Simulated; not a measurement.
The system is LaTe.

```
La Te
1.0
     0.00000    3.21800    3.21800
     3.21800    0.00000    3.21800
     3.21800    3.21800    0.00000
La Te
1 1
Direct
  0.00000 0.00000 0.00000
  0.50000 0.50000 0.50000
```

| Item | Value |
| --- | --- |
| Program | unnamed code |
| Task | relaxation of cell and atoms |
| Functional | PBEsol |
| Dispersion | D3(BJ) |
| Potentials or basis | built-in PAW |
| Cutoff | 420 eV (not typed: the program's choice for these potentials) |
| k mesh | 7 × 7 × 7 |
| Occupations | fermi-dirac, width 0.05 eV |
| Spin | no spin polarisation |

At the start: volume 33.32 Å³/atom.

Where does the relaxation end?

It ends after 5 steps and the volume is 31.35 Å³/atom (-5.9 %); space group Fm-3m (No. 225, to 0.05 Å).

The path:
```csv
step,energy change (eV),largest force (eV/Å),volume (Å³)
1,0.0000,0.0000,66.65
2,-0.0150,0.0000,59.68
3,-0.0477,0.0000,63.01
4,-0.0481,0.0000,62.71
5,-0.0477,0.0000,62.71
```

Final structure:
```
CELL_PARAMETERS angstrom
0.00000 3.15329 3.15329
3.15329 0.00000 3.15329
3.15329 3.15329 0.00000
ATOMIC_POSITIONS crystal
La 0.00000 0.00000 0.00000
Te 0.50000 0.50000 0.50000
```

Caveat: the plane-wave basis is chosen anew once the cell has moved, so the energies of steps on either side of that aren't comparable; the PAW data sets come from PBE, with cores solved anew for the run's functional, which leaves a small shift of forces and pressure.

Timing: the PBEsol+D3(BJ) cell relaxation behind this (2 atoms in its input) took 2.5 s of wall time on 2 threads of Intel Xeon 6975P-C (Granite Rapids), with a peak memory of 0.42 GiB. The command was `dft run input.yaml --threads 2 --pin off --max-ram 5632MiB --backend cpu --events-out ev --progress --plain --runs-dir out`. The host was shared, so the time is rough. The program was a development build.
